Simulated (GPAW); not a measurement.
The system is SnSe2.

```
Sn Se
1.0
     3.81100    0.00000    0.00000
    -1.90550    3.30042    0.00000
     0.00000    0.00000    6.13600
Sn Se
1 2
Direct
  0.00000 0.00000 0.00000
  0.66667 0.33333 0.75100
  0.33333 0.66667 0.24900
```

| Property | Result |
| --- | --- |
| Program | GPAW 26.7.0 |
| Task | relaxation of cell and atoms |
| Functional | PBEsol |
| Potentials or basis | PAW data sets generated in the run's folder for this functional |
| Cutoff | 600 eV |
| Basis | pw |
| k mesh | 6 × 6 × 3 |
| Occupations | fermi-dirac, width 0.05 eV |
| Spin | no spin polarisation |

At the start: pressure 2.4 GPa; volume 25.73 Å³/atom.

How do energy, volume and symmetry change on relaxing?

Over 7 steps the energy falls by 10.1 meV/atom and the volume is 26.13 Å³/atom (+1.6 %); space group P-3m1 (No. 164, to 0.05 Å).

The path:
| step | energy change (eV) | largest force (eV/Å) | pressure (GPa) | volume (Å³) |
| --- | --- | --- | --- | --- |
| 1 | 0.0000 | 0.5440 | 2.37 | 77.18 |
| 2 | -0.0135 | 0.4027 | 1.66 | 77.60 |
| 3 | -0.0296 | 0.0309 | -0.14 | 78.72 |
| 4 | -0.0298 | 0.0139 | -0.19 | 78.74 |
| 5 | -0.0301 | 0.0163 | -0.22 | 78.67 |
| 6 | -0.0304 | 0.0253 | -0.14 | 78.52 |
| 7 | -0.0304 | 0.0156 | -0.02 | 78.38 |

Final structure:
```xyz
3
Lattice="3.8157 0.0000 0.0000 -1.9078 3.3045 0.0000 0.0000 0.0000 6.2166" Properties=species:S:1:pos:R:3 pbc="T T T"
Sn    0.0000    0.0000    0.0000
Se    1.9078    1.1015    4.6337
Se    0.0000    2.2030    1.5829
```

Caveat: the real-space grid changes only in steps as the cell moves; this functional lacks dispersion, which binds the layers, so the pressure and a relaxed spacing across them are unreliable.

Timing: the PBEsol cell relaxation behind this (3 atoms in its input) took 3.5 min of wall time on one thread of Intel Xeon Platinum 8259CL (Skylake/Cascade Lake). The host was shared, so the time is rough.
